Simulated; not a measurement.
## How much do the gradients of GaN with carbon replacing Ga depend on the method?

Cell: a supercell of GaN (wurtzite type, P6_3mc) built from a COD entry, with the ions relaxed around the defect (PBE).

```cif
data_structure
_symmetry_space_group_name_H-M 'P 1'
_symmetry_Int_Tables_number 1
_cell_length_a 6.3600
_cell_length_b 9.5400
_cell_length_c 10.3320
_cell_angle_alpha 90.000
_cell_angle_beta 90.000
_cell_angle_gamma 120.000
_cell_volume 542.90
loop_
_atom_site_label
_atom_site_type_symbol
_atom_site_fract_x
_atom_site_fract_y
_atom_site_fract_z
_atom_site_occupancy
C1 C 0.16694 0.22334 0.00082 1
Ga2 Ga 0.16683 0.22218 0.49582 1
Ga3 Ga 0.16651 0.55314 0.00102 1
Ga4 Ga 0.16971 0.55506 0.50025 1
Ga5 Ga 0.15626 0.88980 0.00095 1
Ga6 Ga 0.16716 0.89084 0.50004 1
Ga7 Ga 0.67480 0.23061 0.00157 1
Ga8 Ga 0.66462 0.21957 0.49914 1
Ga9 Ga 0.65741 0.54529 0.00177 1
Ga10 Ga 0.66195 0.55329 0.49961 1
Ga11 Ga 0.67989 0.89408 0.00178 1
Ga12 Ga 0.66942 0.89166 0.49963 1
Ga13 Ga 0.33119 0.11178 0.24059 1
Ga14 Ga 0.32685 0.11432 0.75413 1
Ga15 Ga 0.33137 0.44242 0.24164 1
Ga16 Ga 0.32714 0.43624 0.75378 1
Ga17 Ga 0.33437 0.77906 0.25094 1
Ga18 Ga 0.33636 0.78052 0.74967 1
Ga19 Ga 0.83643 0.11205 0.24158 1
Ga20 Ga 0.84468 0.11478 0.75360 1
Ga21 Ga 0.83467 0.44509 0.25295 1
Ga22 Ga 0.83413 0.44467 0.74734 1
Ga23 Ga 0.83193 0.77652 0.25203 1
Ga24 Ga 0.83016 0.77580 0.74885 1
N25 N 0.16663 0.22249 0.15151 1
N26 N 0.16664 0.22216 0.68270 1
N27 N 0.16664 0.55669 0.18792 1
N28 N 0.17137 0.55528 0.69175 1
N29 N 0.16417 0.88770 0.18795 1
N30 N 0.16713 0.89167 0.69145 1
N31 N 0.66795 0.22369 0.18686 1
N32 N 0.66346 0.21819 0.69359 1
N33 N 0.66732 0.55447 0.18872 1
N34 N 0.65990 0.55230 0.69020 1
N35 N 0.66747 0.88843 0.18865 1
N36 N 0.67095 0.89325 0.69048 1
N37 N 0.33235 0.11218 0.43119 1
N38 N 0.30153 0.13098 0.94955 1
N39 N 0.33096 0.44199 0.43120 1
N40 N 0.30094 0.40070 0.94996 1
N41 N 0.33396 0.77850 0.44016 1
N42 N 0.34225 0.78617 0.93963 1
N43 N 0.83644 0.11274 0.43149 1
N44 N 0.89638 0.13217 0.94949 1
N45 N 0.83373 0.44378 0.44152 1
N46 N 0.83761 0.44694 0.93594 1
N47 N 0.83221 0.77678 0.44054 1
N48 N 0.82123 0.76864 0.93804 1
```

Atom numbers follow the list; atoms alike are taken as one site, whose name carries the number of the first.

First run. Method: Kohn–Sham DFT, PBE, plane waves and PAW, scalar-relativistic, 420 eV cutoff, Γ-centred 4×3×2 k-points, Fermi–Dirac smearing 0.01 eV, cell charge +1.

```tsv
site	atom	V_zz (10²¹ V/m²)	η
C	1	0.27	0.93
Ga3	3	-5.57	0.72
Ga7	7	-9.44	0.18
Ga17	17	-0.28	0.98
Ga18	18	1.30	0.53
Ga22	22	1.77	0.52
Ga23	23	-0.34	0.79
N25	25	6.59	0.02
N32	32	0.94	0.87
N38	38	6.43	0.17
N40	40	6.37	0.01
N42	42	2.05	0.69
N44	44	6.46	0.11
N46	46	0.61	0.54
```

Second run. The same atoms and settings, except that the functional is r2SCAN and the cutoff is 500 eV.

Problem. What does the second run give?

Solution. 

```csv
site,atom,V_zz,η,change of V_zz
C,1,0.30,0.93,+0.03
Ga3,3,-5.59,0.73,-0.02
Ga7,7,-9.50,0.20,-0.06
Ga17,17,-0.30,0.90,-0.02
Ga18,18,1.37,0.51,+0.07
Ga22,22,1.85,0.50,+0.08
Ga23,23,-0.33,0.84,+0.01
N25,25,6.86,0.02,+0.27
N32,32,1.00,0.83,+0.06
N38,38,6.69,0.17,+0.26
N40,40,6.62,0.01,+0.25
N42,42,2.15,0.67,+0.10
N44,44,6.71,0.12,+0.25
N46,46,0.62,0.52,+0.01
```

The largest change of V_zz is on N25, from 6.59 to 6.86. In per cent, |V_zz| changes by 0 to +5 on Ga, +1 to +7 on N (all sites that start above 0.5). The table leaves out 34 of the 48 sites, with |V_zz| up to 4.61; their tensors move by 0.08 at most along any direction. The statements above cover all sites.

The defect repeats with the cell of 48 atoms, so it feels its images: sites between two images don't show the values beside a lone defect, and zeros or small values of η there can come from the images' arrangement. Ga and N carry a gradient in the pure host already, so the values there aren't the defect's effect alone. A uniform background compensates the cell's charge.

Timing: of two timed runs behind this (inputs of 48 atoms), the shorter took 4.1 min of wall time and the longer 10 min, on 4 threads of Arm Neoverse V1. Launch command: `dft run input.yaml --threads 4 --pin off --max-ram 8192MiB --backend cpu --events-out ev --progress --plain --runs-dir out`. The machines were shared, so the times are rough. The program was a development build.
